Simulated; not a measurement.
**Cd₂SeS: stable or not**

It was relaxed at this level from a Materials Project cell.

Level of theory: DFT PBE, scalar-relativistic, plane waves, PAW. Cutoff 420 eV, Γ-centred 6×6×4 mesh (4-atom cell), Gaussian smearing of 0.02 eV, no spin polarisation.

Space group P3m1 (No. 156). a = 4.288 Å, b = 4.288 Å, c = 6.997 Å, α = 90.00°, β = 90.00°, γ = 120.00°
| atom | site | symmetry | x | y | z |
| --- | --- | --- | --- | --- | --- |
| Cd | 1a | 3m. | 0.0000 | 0.0000 | 0.4892 |
| Cd | 1b | 3m. | 0.3333 | 0.6667 | 0.0105 |
| Se | 1b | 3m. | 0.3333 | 0.6667 | 0.6263 |
| S | 1a | 3m. | 0.0000 | 0.0000 | 0.1220 |

Energies over the elements count from the elements' standard structures at the same level, with no fitted energy shifts.

Task: These tests were run: energy against the elements; random kick, then relaxation without symmetry; phonons on a 2×2×1 q mesh. What do they show?

Result:

```json
{"test": "energy against the elements", "result": "−0.637 eV/atom"}
{"test": "random kick, then relaxation without symmetry", "result": "returns"}
{"test": "phonons on a 2×2×1 q mesh", "result": "no imaginary mode on the mesh"}
```

It fails none of these tests. Competing phases weren't compared here.

The reference forms of S and Se are held partly by dispersion forces, which this level lacks. The kick test ran on a coarse mesh. The run for the phonons used a 6×6×4 k mesh.

Wall time of the runs, where recorded: PBE single point (4 atoms), 3.9 s; PBE cell relaxation (4 atoms), 21 s; PBE phonon run, 7.5 min. They ran on one thread of Intel Xeon 6975P-C (Granite Rapids). Launch command: `dft run input.yaml --threads 1 --pin off --max-ram 2560MiB --backend cpu --events-out ev --progress --plain --runs-dir out`. Each time covers all that its run computed. The hosts were shared with other jobs. The program was a development build.
